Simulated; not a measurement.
A plane-wave DFT run (scalar-relativistic PAW potentials unless the input names others): input and command.

```yaml
crystal:
  lattice:
    - [0.0, 4.0263163774, 4.3072607856]
    - [2.3690654962, 0.0, 4.3072607856]
    - [2.3690654962, 4.0263163774, 0.0]
  atoms:
    - { symbol: Al, position: [0.0790116663, 0.4209883337, 0.0790116663] }
    - { symbol: Al, position: [0.4209883337, 0.0790116663, 0.4209883337] }
    - { symbol: Al, position: [0.1709883337, 0.8290116663, 0.1709883337] }
    - { symbol: Al, position: [0.8290116663, 0.1709883337, 0.8290116663] }
    - { symbol: Ru, position: [0.75, 0.75, 0.75] }
    - { symbol: Ru, position: [0.5, 0.5, 0.5] }
basis:
  ecutwfc: 420
kpoints:
  mp_grid: { grid: [10, 10, 10] }
hamiltonian:
  xc: pbe
  pseudopotentials: { kind: nc }
scf:
  occupations: { method: gaussian, width: 0.03 }
output:
  forces: true
  eigenvalues: true
  stress: true
magnetization:
  noncollinear: true
  spin_orbit: true
```

```bash
dft run input.yaml --threads 2 --pin off --max-ram 5120MiB --backend cpu --events-out ev --progress --plain --runs-dir out
```

Abridged log:
```
Error: inconsistent input (magnetization.spin_orbit, hamiltonian.pseudopotentials.kind): true requires a fully-relativistic hamiltonian.pseudopotentials.kind (nc_fr or paw_fr), or kind: all_electron without datasets and paw, which then solves Dirac's equation on LAPW. paw_fr resolves this project's PAW files (source: dft) by j as it reads them
```

Apart from outputs and empty bands, the input differs from a reference run on usual settings in hamiltonian.pseudopotentials: not typed → {"kind": "nc"}; magnetization: not typed → {"noncollinear": true, "spin_orbit": true}. The reference, at the same geometry (not necessarily relaxed), gave pressure 5.01 GPa, largest force 0.035 eV/Å, gap on the mesh 0.24 eV. The program refused this input.